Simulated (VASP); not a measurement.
A run of VASP 6.6.1:

File INCAR:

```
ALGO = Normal ; EDIFF = 1E-6
EDIFFG = -0.02 ; ENCUT = 600
GGA = PE ; IBRION = 2
ISIF = 3 ; ISMEAR = 0
LASPH = True ; LCHARG = False
LREAL = False ; LWAVE = False
NELM = 100 ; NSW = 70
PREC = Accurate ; SIGMA = 0.02
```

The input KPOINTS:

```
k-points
0
Gamma
  6 6 6
```

POSCAR

```
Sr2FeH6
1.0
    0.0000000000      3.7076520000      3.7076520000
    3.7076520000      0.0000000000      3.7076520000
    3.7076520000      3.7076520000      0.0000000000
Sr Fe H
2 1 6
Direct
    0.7500000000      0.7500000000      0.7500000000
    0.2500000000      0.2500000000      0.2500000000
    0.0000000000      0.0000000000      0.0000000000
    0.7824580000      0.7824580000      0.2175420000
    0.2175420000      0.7824580000      0.2175420000
    0.7824580000      0.2175420000      0.2175420000
    0.2175420000      0.2175420000      0.7824580000
    0.7824580000      0.2175420000      0.7824580000
    0.2175420000      0.7824580000      0.7824580000
```

Potentials or basis: VASP PAW PBE potentials, release 64 (Sr_sv, Fe, H).

The run is started by

```sh
$ cat potpaw_PBE.64/Sr_sv/POTCAR potpaw_PBE.64/Fe/POTCAR potpaw_PBE.64/H/POTCAR > POTCAR
$ mpirun -np 1 vasp_std > vasp.out
```

Hardware: 1 thread of Intel(R) Xeon(R) 6975P-C (Granite Rapids), on a shared host.

How long does it take, and how much memory?

Run time: 67 s on 1 thread of Intel(R) Xeon(R) 6975P-C (Granite Rapids) (shared host), peak memory 0.29 GiB. Counts: scf iterations 23, k points 16, ion steps 2.
